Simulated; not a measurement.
# ScPIr: a trial structure relaxed, part 2 of 3

Where does ScPIr go from the start given, structure listed in a database for this formula (P-62m, No. 189)?

DFT PBE, scalar-relativistic, plane waves, PAW.

### Step 3. The relaxation

Contents of input.yaml:

```yaml
crystal:
  lattice:
    - [6.3463454455, 0.0, 0.0]
    - [-3.1731727227, 5.496096377, 0.0]
    - [0.0, 0.0, 3.91412633]
  atoms:
    - { symbol: Sc, position: [0.0, 0.41946679, 0.5] }
    - { symbol: Sc, position: [0.58053321, 0.58053321, 0.5] }
    - { symbol: Sc, position: [0.41946679, 0.0, 0.5] }
    - { symbol: P, position: [0.66666667, 0.33333333, 0.0] }
    - { symbol: P, position: [0.33333333, 0.66666667, 0.0] }
    - { symbol: P, position: [0.0, 0.0, 0.5] }
    - { symbol: Ir, position: [0.0, 0.75034332, 0.0] }
    - { symbol: Ir, position: [0.24965668, 0.24965668, 0.0] }
    - { symbol: Ir, position: [0.75034332, 0.0, 0.0] }
basis:
  ecutwfc: 420
kpoints:
  mp_grid: { grid: [6, 6, 10] }
hamiltonian:
  xc: pbe
scf:
  occupations: { method: gaussian, width: 0.1 }
output:
  forces: true
  stress: true
  eigenvalues: true
relax:
  adjacent_minimum: "off"
  f_tol: 0.01
  max_steps: 80
  cell: { stress_tol: 0.05 }
```

On the command line:

```console
> dft run input.yaml --threads 1 --pin off --max-ram 2560MiB --backend cpu --events-out ev --progress --plain --runs-dir out
```

Log:

```text
Warning: RAYON_NUM_THREADS=1 ignored (pool sized by the plan → 1); use --threads N
Engine: dft, aarch64-unknown-linux-gnu
Pseudopotentials: kind: paw
Pseudopotential: Sc, paw, valence charge 11, recommended cutoff 420 eV (normal), Sc.paw
Pseudopotential: P, paw, valence charge 5, recommended cutoff 420 eV (normal), P.paw
Pseudopotential: Ir, paw, valence charge 17, recommended cutoff 420 eV (normal), Ir.paw
Functional definition: PBE
  parameter kappa = 0.804
  parameter beta = 0.06672455060314922
  exchange = pbe_x(kappa = kappa, mu = beta*pi^2/3)
  correlation = pbe_c(beta = beta)
Crystal: 9 atoms, lattice volume = 136.525 Å³
Basis set: ecut = 420 eV, 2713 PW (Γ), exchange–correlation on 90×90×54 points (8 copies of the dense FFT grid, shifted against one another)
Bands: 60, of which v1, the nominal top of the filled ones, is band 50 counted from 1 (49 counted from 0)
Symmetry: 12 space group operations
Space group: P-62m (ITA 189), of the structure as read, at distance tolerance 5.1e-5 Å
k-points: 42 of 360 (time reversal used)
Non-local potential: Sc, projectors of the file, l = 0: 3, l = 1: 2, l = 2: 3, l = 3: 1
Non-local potential: P, projectors of the file, l = 0: 2, l = 1: 2, l = 2: 2
Non-local potential: Ir, projectors of the file, l = 0: 3, l = 1: 2, l = 2: 2, l = 3: 1
PAW form: soft (Blöchl's): semilocal exchange-correlation on the pseudo side does not see the compensation charge
PAW one-centre angular grid: Sc, 590 points (default); XC on 64 Gauss nodes
PAW one-centre angular grid: P, 110 points (default); XC on 64 Gauss nodes
PAW one-centre angular grid: Ir, 590 points (default); XC on 64 Gauss nodes
Initial density: superposition of atomic densities (neutral atoms: chi_scale 0, normalization atom), corrected by the library's trained network
Initial wavefunctions: pseudopotential atomic-orbital guess
Functional: x = pbe(κ = 0.804, μ = 0.2195149727645171), c = pbe(β = 0.06672455060314922)
SCF iter   1: F=—  HF=-44491.177459 eV  |F-HF|=—  |Δ(HF+E_count)|=         —  Δρ=7.16e-3  dr2=6.95e-2  ethr=1.77e-3  ⟨swp⟩=6.0  Hψ=9090  notcnv=0
preconditioner: auto → Kerker (q_TF=auto, 2.586 Å⁻¹)  [metal: Δε(μ)=0.044 eV  Ē_g=6.555 eV  σ=0.100 eV  W_gap=0.24  n_scr=44 (ndim 8)  ℏωp=22.7 eV  f_vac=0.000  D(μ)=4.58/eV (n_scr^D=32)]
SCF iter   2: F=—  HF=-44491.168844 eV  |F-HF|=—  |Δ(HF+E_count)|=   8.62e-3  Δρ=4.01e-3  dr2=2.66e-2  ethr=7.02e-5  ⟨swp⟩=1.4  Hψ=2917  notcnv=0
SCF iter   3: F=—  HF=-44491.163905 eV  |F-HF|=—  |Δ(HF+E_count)|=   4.94e-3  Δρ=8.56e-4  dr2=1.06e-3  ethr=2.68e-5  ⟨swp⟩=2.0  Hψ=3335  notcnv=0
SCF iter   4: F=—  HF=-44491.163736 eV  |F-HF|=—  |Δ(HF+E_count)|=   1.69e-4  Δρ=2.42e-4  dr2=1.42e-4  ethr=1.07e-6  ⟨swp⟩=2.0  Hψ=3183  notcnv=0
SCF iter   5: F=—  HF=-44491.163713 eV  |F-HF|=—  |Δ(HF+E_count)|=   2.33e-5  Δρ=1.04e-4  dr2=2.96e-5  ethr=1.43e-7  ⟨swp⟩=2.4  Hψ=3260  notcnv=0
SCF iter   6: F=—  HF=-44491.163744 eV  |F-HF|=—  |Δ(HF+E_count)|=   3.10e-5  Δρ=3.10e-5  dr2=2.86e-6  ethr=2.99e-8  ⟨swp⟩=2.1  Hψ=3125  notcnv=0  defer=8
SCF iter   7: F=—  HF=-44491.163743 eV  |F-HF|=—  |Δ(HF+E_count)|=   5.48e-7  Δρ=6.42e-6  dr2=1.01e-7  ethr=1.01e-10  ⟨swp⟩=8.7  Hψ=10933  notcnv=0
SCF iter   8: F=-44491.163743 eV  HF=-44491.163743 eV  |F-HF|=1.14e-9  |Δ(HF+E_count)|=   1.67e-8  Δρ=9.41e-7  dr2=1.84e-9  ethr=1.01e-10  ⟨swp⟩=3.5  Hψ=6333  notcnv=0
SCF 1 converged in 8 iterations: F = -44491.163743 eV  dr2 = 1.84e-9
relax step   1: F+E_penalty+E_count = -44491.16374302 eV  Δ(F+E_penalty+E_count) = +0.000e0 eV  max|allowed force component| = 4.178e-2 eV/Å  Δτ_max = 0.0000 Å  P = +1.593 GPa  Ω = 136.525 Å³  (8 SCF iters, dr2 threshold 1.00e-7 eV, accepted)
Crystal: 9 atoms, lattice volume = 138.384 Å³
Basis set: ecut = 420 eV, 2737 PW (Γ), exchange–correlation on 90×90×54 points (8 copies of the dense FFT grid, shifted against one another)
Initial density: handed on by an earlier stage of this run
Initial wavefunctions: those handed on with the density
iter 1 solved again at ethr=4.09e-5 eV; its pass at ethr=3.10e-3 eV (dr2=4.05e-2 eV) is discarded
SCF iter   1: F=—  HF=-44491.172521 eV  |F-HF|=—  |Δ(HF+E_count)|=         —  Δρ=3.08e-3  dr2=4.12e-2  ethr=4.09e-5  ⟨swp⟩=1.0  Hψ=11172  notcnv=0
preconditioner: auto → Kerker (q_TF=auto, 2.580 Å⁻¹)  [metal: Δε(μ)=0.038 eV  Ē_g=6.542 eV  σ=0.100 eV  W_gap=0.21  n_scr=44 (ndim 8)  ℏωp=22.5 eV  f_vac=0.000  D(μ)=4.65/eV (n_scr^D=32)]
SCF iter   2: F=—  HF=-44491.168705 eV  |F-HF|=—  |Δ(HF+E_count)|=   3.82e-3  Δρ=1.49e-3  dr2=1.19e-2  ethr=4.09e-5  ⟨swp⟩=1.0  Hψ=2522  notcnv=0
SCF iter   3: F=—  HF=-44491.167066 eV  |F-HF|=—  |Δ(HF+E_count)|=   1.64e-3  Δρ=2.59e-4  dr2=3.29e-4  ethr=1.21e-5  ⟨swp⟩=2.0  Hψ=2806  notcnv=0
SCF iter   4: F=—  HF=-44491.167026 eV  |F-HF|=—  |Δ(HF+E_count)|=   3.97e-5  Δρ=6.43e-5  dr2=8.05e-6  ethr=3.32e-7  ⟨swp⟩=2.0  Hψ=3460  notcnv=0
iter 5 did not close the SCF: its close was put off for the readings that it lacked (scf_convergence_deferred on its scf_iter line)
SCF iter   5: F=-44491.167024 eV  HF=-44491.167024 eV  |F-HF|=1.58e-7  |Δ(HF+E_count)|=   1.43e-6  Δρ=1.50e-5  dr2=4.22e-7  ethr=8.13e-9  ⟨swp⟩=2.0  Hψ=3560  notcnv=0
SCF iter   6: F=-44491.167024 eV  HF=-44491.167024 eV  |F-HF|=8.40e-9  |Δ(HF+E_count)|=   6.20e-8  Δρ=3.82e-6  dr2=2.11e-8  ethr=4.26e-10  ⟨swp⟩=4.1  Hψ=10125  notcnv=0
SCF 2 converged in 6 iterations: F = -44491.167024 eV  dr2 = 2.11e-8
relax step   2: F+E_penalty+E_count = -44491.16702430 eV  Δ(F+E_penalty+E_count) = -3.281e-3 eV  max|allowed force component| = 4.298e-2 eV/Å  Δτ_max = 0.0100 Å  P = -0.924 GPa  Ω = 138.384 Å³  energy of the carried Pulay correction = -5.781e-4 eV  (6 SCF iters, dr2 threshold 9.00e-7 eV, accepted)
Crystal: 9 atoms, lattice volume = 137.716 Å³
iter 1 solved again at ethr=5.11e-6 eV; its pass at ethr=3.10e-3 eV (dr2=5.06e-3 eV) is discarded
SCF iter   1: F=—  HF=-44491.170132 eV  |F-HF|=—  |Δ(HF+E_count)|=         —  Δρ=1.10e-3  dr2=5.05e-3  ethr=5.11e-6  ⟨swp⟩=1.3  Hψ=8928  notcnv=0
preconditioner: auto → Kerker (q_TF=auto, 2.582 Å⁻¹)  [metal: Δε(μ)=0.033 eV  Ē_g=6.536 eV  σ=0.100 eV  W_gap=0.18  n_scr=44 (ndim 8)  ℏωp=22.6 eV  f_vac=0.000  D(μ)=4.66/eV (n_scr^D=32)]
SCF iter   2: F=—  HF=-44491.169672 eV  |F-HF|=—  |Δ(HF+E_count)|=   4.60e-4  Δρ=5.41e-4  dr2=1.49e-3  ethr=5.10e-6  ⟨swp⟩=1.0  Hψ=2522  notcnv=0
SCF iter   3: F=—  HF=-44491.169467 eV  |F-HF|=—  |Δ(HF+E_count)|=   2.05e-4  Δρ=9.53e-5  dr2=3.67e-5  ethr=1.51e-6  ⟨swp⟩=2.0  Hψ=2831  notcnv=0
SCF iter   4: F=—  HF=-44491.169483 eV  |F-HF|=—  |Δ(HF+E_count)|=   1.52e-5  Δρ=2.73e-5  dr2=1.42e-6  ethr=3.71e-8  ⟨swp⟩=2.0  Hψ=3484  notcnv=0
iter 5 did not close the SCF: its close was put off for the readings that it lacked (scf_convergence_deferred on its scf_iter line)
SCF iter   5: F=-44491.169482 eV  HF=-44491.169482 eV  |F-HF|=1.11e-7  |Δ(HF+E_count)|=   2.01e-7  Δρ=1.02e-5  dr2=1.64e-7  ethr=1.43e-9  ⟨swp⟩=2.0  Hψ=3616  notcnv=0
SCF iter   6: F=-44491.169482 eV  HF=-44491.169482 eV  |F-HF|=2.25e-9  |Δ(HF+E_count)|=   3.35e-8  Δρ=2.11e-6  dr2=7.12e-9  ethr=1.66e-10  ⟨swp⟩=2.4  Hψ=7647  notcnv=0
SCF 3 converged in 6 iterations: F = -44491.169482 eV  dr2 = 7.12e-9
relax step   3: F+E_penalty+E_count = -44491.16948237 eV  Δ(F+E_penalty+E_count) = -2.458e-3 eV  max|allowed force component| = 8.017e-3 eV/Å  Δτ_max = 0.0042 Å  P = -0.025 GPa  Ω = 137.716 Å³  energy of the carried Pulay correction = -3.711e-4 eV  (6 SCF iters, dr2 threshold 9.00e-7 eV, accepted)
Crystal: 9 atoms, lattice volume = 137.676 Å³
iter 1 solved again at ethr=1.77e-8 eV; its pass at ethr=3.10e-3 eV (dr2=1.75e-5 eV) is discarded
SCF iter   1: F=—  HF=-44491.169469 eV  |F-HF|=—  |Δ(HF+E_count)|=         —  Δρ=1.07e-4  dr2=1.84e-5  ethr=1.77e-8  ⟨swp⟩=3.0  Hψ=11110  notcnv=0
preconditioner: auto → Kerker (q_TF=auto, 2.582 Å⁻¹)  [metal: Δε(μ)=0.035 eV  Ē_g=6.547 eV  σ=0.100 eV  W_gap=0.20  n_scr=44 (ndim 8)  ℏωp=22.6 eV  f_vac=0.000  D(μ)=4.64/eV (n_scr^D=32)]
SCF iter   2: F=—  HF=-44491.169513 eV  |F-HF|=—  |Δ(HF+E_count)|=   4.41e-5  Δρ=5.42e-5  dr2=4.46e-6  ethr=1.77e-8  ⟨swp⟩=1.0  Hψ=2520  notcnv=0
SCF iter   3: F=—  HF=-44491.169512 eV  |F-HF|=—  |Δ(HF+E_count)|=   8.07e-7  Δρ=8.66e-6  dr2=1.69e-7  ethr=4.50e-9  ⟨swp⟩=2.2  Hψ=2964  notcnv=0
iter 4 did not close the SCF: its close was put off for the readings that it lacked (scf_convergence_deferred on its scf_iter line)
SCF iter   4: F=-44491.169512 eV  HF=-44491.169512 eV  |F-HF|=1.18e-9  |Δ(HF+E_count)|=   3.67e-8  Δρ=2.17e-6  dr2=5.23e-9  ethr=1.70e-10  ⟨swp⟩=2.0  Hψ=3348  notcnv=0
iter 5 did not close the SCF: its close was put off for the readings that it lacked (scf_convergence_deferred on its scf_iter line)
SCF iter   5: F=-44491.169512 eV  HF=-44491.169512 eV  |F-HF|=1.46e-10  |Δ(HF+E_count)|=  4.66e-10  Δρ=4.74e-7  dr2=3.23e-10  ethr=5.29e-12  ⟨swp⟩=2.0  Hψ=3546  notcnv=0
SCF iter   6: F=-44491.169512 eV  HF=-44491.169512 eV  |F-HF|=1.46e-11  |Δ(HF+E_count)|=  1.46e-11  Δρ=1.28e-7  dr2=3.04e-11  ethr=1.00e-12  ⟨swp⟩=1.3  Hψ=5643  notcnv=0
SCF 4 converged in 6 iterations: F = -44491.169512 eV  dr2 = 3.04e-11
relax step   4: F+E_penalty+E_count = -44491.16951201 eV  Δ(F+E_penalty+E_count) = -2.964e-5 eV  max|allowed force component| = 7.009e-3 eV/Å  Δτ_max = 0.0006 Å  P = +0.018 GPa  Ω = 137.676 Å³  energy of the carried Pulay correction = -3.586e-4 eV  (6 SCF iters, dr2 threshold 2.41e-8 eV, accepted)
Initial wavefunctions: pseudopotential atomic-orbital guess (no wavefunctions were taken with the density)
iter 1 solved again at ethr=6.10e-7 eV; its pass at ethr=3.10e-3 eV (dr2=6.03e-4 eV) is discarded
SCF iter   1: F=—  HF=-44491.169794 eV  |F-HF|=—  |Δ(HF+E_count)|=         —  Δρ=6.43e-5  dr2=1.81e-7  ethr=6.10e-7  ⟨swp⟩=3.0  Hψ=15295  notcnv=0
eigensolver tolerance schedule: the retry pair's looser diagonalisation over-reported the residual by 3339.43 of it (diagonalisation noise at 1.91 of the residual, at the tolerance the schedule requests for it); recorded, not acted on — ethr = c·dr2/N_el stays at c = 1.0e-1
preconditioner: auto → Kerker (q_TF=auto, 2.582 Å⁻¹)  [metal: Δε(μ)=0.036 eV  Ē_g=6.547 eV  σ=0.100 eV  W_gap=0.20  n_scr=44 (ndim 8)  ℏωp=22.6 eV  f_vac=0.000  D(μ)=4.64/eV (n_scr^D=32)]
SCF iter   2: F=—  HF=-44491.169861 eV  |F-HF|=—  |Δ(HF+E_count)|=   6.71e-5  Δρ=3.27e-5  dr2=4.71e-8  ethr=1.82e-10  ⟨swp⟩=2.5  Hψ=4395  notcnv=0
SCF iter   3: F=—  HF=-44491.169866 eV  |F-HF|=—  |Δ(HF+E_count)|=   4.58e-6  Δρ=6.71e-7  dr2=2.01e-10  ethr=4.76e-11  ⟨swp⟩=3.0  Hψ=4604  notcnv=0
iter 4 did not close the SCF: its close was put off for the readings that it lacked (scf_convergence_deferred on its scf_iter line)
SCF iter   4: F=-44491.169866 eV  HF=-44491.169866 eV  |F-HF|=7.28e-12  |Δ(HF+E_count)|=  5.38e-10  Δρ=1.44e-7  dr2=1.56e-11  ethr=1.00e-12  ⟨swp⟩=1.0  Hψ=2521  notcnv=0
iter 5 did not close the SCF: its close was put off for the readings that it lacked (scf_convergence_deferred on its scf_iter line)
SCF iter   5: F=-44491.169866 eV  HF=-44491.169866 eV  |F-HF|=1.46e-11  |Δ(HF+E_count)|=  7.28e-12  Δρ=3.31e-8  dr2=9.21e-13  ethr=1.00e-12  ⟨swp⟩=1.0  Hψ=2520  notcnv=0
iter 6 did not close the SCF: its close was put off for the readings that it lacked (scf_convergence_deferred on its scf_iter line)
SCF iter   6: F=-44491.169866 eV  HF=-44491.169866 eV  |F-HF|=7.28e-12  |Δ(HF+E_count)|=    0.00e0  Δρ=5.12e-9  dr2=4.13e-14  ethr=1.00e-12  ⟨swp⟩=1.0  Hψ=2520  notcnv=0
iter 7 did not close the SCF: its close was put off for the readings that it lacked (scf_convergence_deferred on its scf_iter line)
SCF iter   7: F=-44491.169866 eV  HF=-44491.169866 eV  |F-HF|=1.46e-11  |Δ(HF+E_count)|=  7.28e-12  Δρ=1.43e-9  dr2=3.85e-15  ethr=1.00e-12  ⟨swp⟩=1.0  Hψ=2520  notcnv=0
SCF iter   8: F=-44491.169866 eV  HF=-44491.169866 eV  |F-HF|=7.28e-12  |Δ(HF+E_count)|=    0.00e0  Δρ=3.81e-10  dr2=2.44e-16  ethr=1.00e-12  ⟨swp⟩=1.2  Hψ=5284  notcnv=0
SCF 5 converged in 8 iterations: F = -44491.169866 eV  dr2 = 2.44e-16
relax step   5: F+E_penalty+E_count = -44491.16986561 eV  Δ(F+E_penalty+E_count) = -3.536e-4 eV  max|allowed force component| = 7.037e-3 eV/Å  Δτ_max = 0.0000 Å  P = +0.017 GPa  Ω = 137.676 Å³  stress off target by 3.37e-2 GPa  SCF on the basis re-selected at this cell (its energy is not comparable with the rows above)  (8 SCF iters)
basis re-selected at this cell: Δ(F+E_penalty+E_count) = -3.536e-4 eV, ΔP = -0.001 GPa vs the last step (what re-selecting the basis moved, of the pressure what is left beyond the Pulay correction that the steps carried, after the strain that the cell walked since its last selection, with what the two solves' SCF thresholds leave and, on support functions, any second-order correction that the steps lacked; it is no measure of the basis error at this ecutwfc). This SCF's stress stands 3.37e-2 GPa from its target on what of the cell is left free (relax.cell.stress_tol is 5.00e-2 GPa) and its largest allowed force component is 7.04e-3 eV/Å (relax.f_tol is 1.00e-2 eV/Å): within both
SCF converged after 8 iterations
Free energy (F): -44491.169866 eV
Harris-Foulkes:  -44491.169866 eV  (|F-HF|=7.28e-12)
Internal energy: -44491.146643 eV  (E = F + TS)
E sigma→0 (E₀):  -44491.158254 eV
Entropy (-TS):   -0.023223 eV (-2.580 meV/atom)
Fermi energy:    16.870222 eV
--- Per-component energies (eV) ---
  E_band       = -812.956455
  E_kinetic    = 2887.661795
  E_local      = -7120.250307  (includes V_loc(G=0)·N_el)
  E_nonlocal   = 561.340249
  E_hartree    = 2706.263546
  E_xc         = -1313.881483
  E_vxc        = -1486.992029  (∫ρ·V_xc dr)
  E_paw        = -32244.961991  (= ΣΔE_a)
  E_vpaw       = -1067.243482  (= ΣTr[D̂ρ^β])
  E_aug_tail   = 0.000226  (compensation charges beyond the density's cutoff)
  E_ewald      = -9967.318678
  E_smearing   = -0.023223  (= −TS)
  E_closure    = -0.000000  (closes the sum)
  Σ components = -44491.169866   (vs F -44491.169866, Δ=0.00e0)
--- Forces (eV/Å), atoms counted from 1 ---
  atom   1  Sc    -0.00065440     0.00113345     0.00000000
  atom   2  Sc    -0.00065440    -0.00113345     0.00000000
  atom   3  Sc     0.00130879    -0.00000000     0.00000000
  atom   4  P      0.00000000     0.00000000     0.00000000
  atom   5  P      0.00000000    -0.00000000     0.00000000
  atom   6  P      0.00000000    -0.00000000     0.00000000
  atom   7  Ir    -0.00351852     0.00609426     0.00000000
  atom   8  Ir    -0.00351852    -0.00609426     0.00000000
  atom   9  Ir     0.00703704    -0.00000000     0.00000000
  max |Σ_I F_I| component: 5.32e-17 eV/Å
--- Stress (GPa, compression-positive) ---
        0.008541       0.000000       0.000000
        0.000000       0.008541       0.000000
        0.000000       0.000000       0.033697
  P = ⅓ Tr σ = 0.0169 GPa (0.169 kbar)
--- Band table (eV; the first three rows and the last of 42) ---
  k-point 0: bands = ["-75.4933", "-75.4793", "-75.4793", "-32.7361", "-32.6089", "-32.6089", "-32.5280", "-32.4557", "-32.4557", "-32.4214", "-32.4214", "-32.3832", "-32.2293", "-32.1988", "-32.1988", "-11.3528", "-11.2531", "-11.2531", "-11.2402", "-11.2044", "-11.2044", "-11.1438", "-11.0873", "-11.0873", "3.5468", "5.0960", "5.6630", "10.1976", "10.1976", "10.2123", "10.9085", "10.9085", "11.6455", "12.0801", "12.0801", "12.2243", "12.6407", "12.6407", "13.3183", "13.3183", "13.6929", "14.0812", "14.2205", "14.2205", "14.9504", "14.9504", "16.6625", "16.7320", "16.9205", "17.0473", "17.0473", "17.3284", "17.9766", "17.9766", "18.4881", "18.4881", "19.3271", "19.4635", "19.4635", "19.7158"]
  k-point 1: bands = ["-75.4933", "-75.4793", "-75.4793", "-32.7352", "-32.6054", "-32.6054", "-32.5315", "-32.4589", "-32.4589", "-32.4215", "-32.4215", "-32.3832", "-32.2269", "-32.1992", "-32.1992", "-11.3517", "-11.2522", "-11.2522", "-11.2464", "-11.2082", "-11.2082", "-11.1438", "-11.0870", "-11.0870", "3.6270", "5.1143", "5.6503", "10.1356", "10.2651", "10.2651", "10.9618", "10.9618", "11.6194", "12.0507", "12.0507", "12.2165", "12.6628", "12.6628", "13.2122", "13.2122", "13.5344", "14.0107", "14.2127", "14.2127", "15.1012", "15.1012", "16.5245", "16.9385", "16.9550", "17.0397", "17.0397", "17.3713", "17.8331", "17.8331", "18.5884", "18.5884", "18.9304", "19.3583", "19.3583", "19.4742"]
  k-point 2: bands = ["-75.4933", "-75.4793", "-75.4793", "-32.7328", "-32.5954", "-32.5954", "-32.5406", "-32.4684", "-32.4684", "-32.4219", "-32.4219", "-32.3831", "-32.2207", "-32.2002", "-32.2002", "-11.3490", "-11.2627", "-11.2498", "-11.2498", "-11.2183", "-11.2183", "-11.1438", "-11.0862", "-11.0862", "3.8545", "5.1538", "5.6170", "9.9426", "10.4427", "10.4427", "11.0980", "11.0980", "11.4698", "11.9513", "11.9513", "12.1972", "12.7575", "12.7575", "13.0528", "13.0528", "13.2050", "13.9680", "14.2088", "14.2088", "15.3620", "15.3620", "16.2603", "16.8317", "16.8317", "16.9730", "16.9881", "17.5595", "17.7481", "17.7481", "18.4635", "18.6990", "18.6990", "19.1602", "19.1602", "19.8077"]
  k-point 41: bands = ["-75.4933", "-75.4792", "-75.4792", "-32.7249", "-32.5528", "-32.5528", "-32.5336", "-32.5336", "-32.5165", "-32.4243", "-32.4243", "-32.3814", "-32.2268", "-32.1920", "-32.1920", "-11.2723", "-11.2723", "-11.2650", "-11.2650", "-11.2485", "-11.2129", "-11.1397", "-11.1397", "-11.1210", "4.9316", "5.2972", "5.2972", "8.3990", "10.7369", "10.7369", "11.0022", "11.0022", "11.0536", "12.1876", "12.2180", "12.2180", "13.4378", "13.6303", "13.8029", "13.8029", "13.8939", "14.1219", "14.1219", "14.5116", "14.5116", "14.8309", "14.8309", "14.9138", "15.3885", "15.3885", "17.5630", "18.3456", "18.9324", "18.9324", "19.1884", "19.3055", "19.3055", "19.5453", "19.5453", "19.7642"]
--- Relaxed structure (4 steps of the walk, 4 accepted, 1 SCFs on fresh bases) ---
  F+E_penalty+E_count = -44491.16986561 eV   max|allowed force component| = 7.037e-3 eV/Å   (the final SCF, on the basis selected at the relaxed cell)
  cell:  # Å, volume = 137.6755 Å³
    - [6.3640758268768325, -2.8948204247102438e-11, 0.0]
    - [-3.1820379134133465, 5.511451337700268, 0.0]
    - [0.0, 0.0, 3.925141867879617]
  atoms:
    - { symbol: Sc, position: [0.0, 0.41845400616071515, 0.49999999999999994] }
    - { symbol: Sc, position: [0.5815459938392846, 0.5815459938392847, 0.49999999999999994] }
    - { symbol: Sc, position: [0.4184540061607152, -2.1330784336891954e-20, 0.49999999999999994] }
    - { symbol: P, position: [0.6666666666666666, 0.33333333333333337, 0.0] }
    - { symbol: P, position: [0.3333333333333333, 0.6666666666666666, 0.0] }
    - { symbol: P, position: [1.301583159761558e-20, -1.193251921138645e-20, 0.49999999999999994] }
    - { symbol: Ir, position: [5.551115123125783e-17, 0.7502491461959843, 0.0] }
    - { symbol: Ir, position: [0.24975085380401574, 0.24975085380401577, 0.0] }
    - { symbol: Ir, position: [0.7502491461959842, -1.0256716478230765e-20, 0.0] }
```

Wall time 3.5 min (1 thread of Arm Neoverse V2, shared host); peak memory 0.55 GiB.

Relaxation path:

```
step  E - E(step 1) (eV/cell)  largest force component (eV/Å)  pressure (GPa)  volume (Å³)
   1                   0.0000                          0.0418            1.59       136.53
   2                  -0.0033                          0.0430           -0.92       138.38
   3                  -0.0057                          0.0080           -0.02       137.72
   4                  -0.0058                          0.0070            0.02       137.68
   5                  -0.0061                          0.0070            0.02       137.68
```

Step 1 is the start. Step 5 repeats the geometry before it on a plane-wave basis chosen anew for that cell, so its energy need not be comparable with the rows above.

|  | before | after | change |
| --- | --- | --- | --- |
| a (Å) | 6.346 | 6.364 | +0.3 % |
| b (Å) | 6.346 | 6.364 | +0.3 % |
| c (Å) | 3.914 | 3.925 | +0.3 % |
| volume (Å³/atom) | 15.17 | 15.30 | +0.8 % |
| shortest distance (Å) | 2.425 | 2.431 | +0.3 % |
| space group (0.01 Å) | P-62m | P-62m | same |

Forces and stress were held to the start's 12 operations: a distortion of lower symmetry was not tested.

(Part 2 of 3 ends here.)
